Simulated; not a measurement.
**NaYF4 — ²³Na NMR of the central transition**

Cell: a computed structure from the Materials Project (it need not be an observed phase).

```
Na Y F
1.0
     5.94635    0.00000    0.00000
     2.96885    6.22072    0.00000
     2.96634    2.24210    5.81037
Na Y F
3 3 12
Direct
  0.66493 0.97919 0.67247
  0.66551 0.50040 0.18293
  0.33123 0.92294 0.41199
  0.99761 0.99684 0.00551
  0.00257 0.49749 0.50021
  0.33536 0.41824 0.91214
  0.04177 0.77570 0.81909
  0.05153 0.31785 0.27338
  0.36270 0.50547 0.53757
  0.36069 0.04166 0.00544
  0.59487 0.65987 0.69951
  0.59317 0.20390 0.15797
  0.75480 0.23359 0.73445
  0.75750 0.74130 0.24709
  0.25315 0.12500 0.63338
  0.27565 0.62879 0.12686
  0.97915 0.87850 0.38357
  0.97782 0.38427 0.88543
```

Sites (sets of like atoms) are named by element and the number of their first atom in this list.

Level of theory: DFT, PBE, plane waves and PAW, scalar-relativistic, 420 eV cutoff, Γ-centred 4×4×4 k-points, Fermi–Dirac smearing 0.02 eV.

²³Na has I = 3/2 and Q = 104.0 mb (Pyykkö 2018); at 16.4 T its Larmor frequency is ν₀ = 184.8 MHz. Only the quadrupole interaction is simulated: positions count from each site's isotropic chemical shift, and J coupling is left out, as are shift anisotropy and dipolar coupling, which fast spinning averages.

**Question.** Simulate the second-order pattern (fast magic-angle spinning, Gaussian broadening 0.1 kHz) of site Na1 (6 F at 2.22–2.43 Å).

**Answer.** The calculation gives C_Q = 3.68 MHz and η = 0.36, so ν_Q = 1.84 MHz and the centre of gravity lies at -10.4 ppm (-1.91 kHz).

offset (kHz), height and a bar:
```
   -4.926          0 
   -4.799          0 
   -4.673          5 #
   -4.546          8 ##
   -4.419          8 ##
   -4.292          8 ##
   -4.165          8 ###
   -4.038          9 ###
   -3.912          9 ###
   -3.785          9 ###
   -3.658          9 ###
   -3.531         12 ####
   -3.404         29 #########
   -3.277         35 ###########
   -3.151         38 ###########
   -3.024         42 #############
   -2.897         47 ##############
   -2.770         59 ##################
   -2.643         97 #############################
   -2.517         85 ##########################
   -2.390         69 #####################
   -2.263         64 ###################
   -2.136         61 ##################
   -2.009         60 ##################
   -1.882         60 ##################
   -1.756         61 ##################
   -1.629         64 ###################
   -1.502         68 #####################
   -1.375         78 #######################
   -1.248        100 ##############################
   -1.121         87 ##########################
   -0.995         70 #####################
   -0.868         62 ##################
   -0.741         56 #################
   -0.614         52 ################
   -0.487         49 ###############
   -0.360         44 #############
   -0.234         13 ####
   -0.107          0 
    0.020          0
```

Hardware: 1 thread of Intel Xeon 6975P-C (Granite Rapids) (x86_64; 48 cores open to the job, memory cap 2.5 GiB, no GPU), a shared host with a load of 0.5 a core. Wall time 44 s, CPU time 44 s, peak memory 0.82 GiB.
